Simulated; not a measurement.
# P under changes of volume

One of the cells (132.548 Å³/atom); the others are scaled copies at fixed shape and fractional positions:

```
CELL_PARAMETERS angstrom
3.28373 0.00000 0.00000
0.00000 34.85703 0.00000
0.00000 0.00000 4.63208
ATOMIC_POSITIONS crystal
P 0.50000 0.97026 0.90785
P 0.50000 0.02974 0.09215
P 0.00000 0.02974 0.40785
P 0.00000 0.97026 0.59215
```

* Program: an electronic-structure code
* Functional: r2SCAN
* Potentials or basis: all-electron LAPW, scalar-relativistic
* Cutoff: 223 eV (chosen from the basis error)
* Basis error allowed: 0.002 eV/atom
* k mesh: 8 × 1 × 6
* Occupations: fermi-dirac, width 0.05 eV
* Spin: no spin polarisation

| volume (Å³/atom) | energy over the lowest point (meV/atom) | gap on the mesh (eV) | largest force (eV/Å) |
| --- | --- | --- | --- |
| 124.595 | 25.20 | 1.06 | 0.689 |
| 127.246 | 11.98 | 1.08 | 0.478 |
| 129.897 | ? | ? | ? |
| 132.548 | 0.00 | 1.11 | 0.104 |
| 135.199 | 0.26 | 1.12 | 0.071 |
| 137.850 | 4.14 | 1.13 | 0.223 |
| 140.501 | 11.27 | 1.15 | 0.367 |

Problem. What does the run at 129.897 Å³/atom give?

Solution. Energy over the lowest point 3.77 meV/atom; gap on the mesh 1.09 eV; largest force 0.283 eV/Å.

Worked out: A Birch-Murnaghan fit of order 3 (a polynomial in V^(-2/3)) to the other rows has its minimum at 133.68 Å³/atom with B0 = V·E''(V) = 11.7 GPa and B' = 4.4 at fixed shape and positions, which overstates the stiffness. It gives 3.75 meV/atom at 129.897 Å³/atom, against the run's 3.77. A straight line through the other rows of the gap, of slope 0.71 eV per unit of ln V, gives 1.09 eV, against the run's 1.09.

Energies are extrapolated to zero smearing.

A mesh can miss the band edges.

Time and hardware: 7 timed runs behind this (r2SCAN single point; inputs of 4 atoms) took 17 to 23 s of wall time each (median 21 s), on 2 threads of Intel Xeon 6975P-C (Granite Rapids). Launch command: `dft run input.yaml --threads 2 --pin off --max-ram 6144MiB --backend cpu --events-out ev --progress --plain --runs-dir out`. The hosts were shared, so the times are rough. The program was a development build.
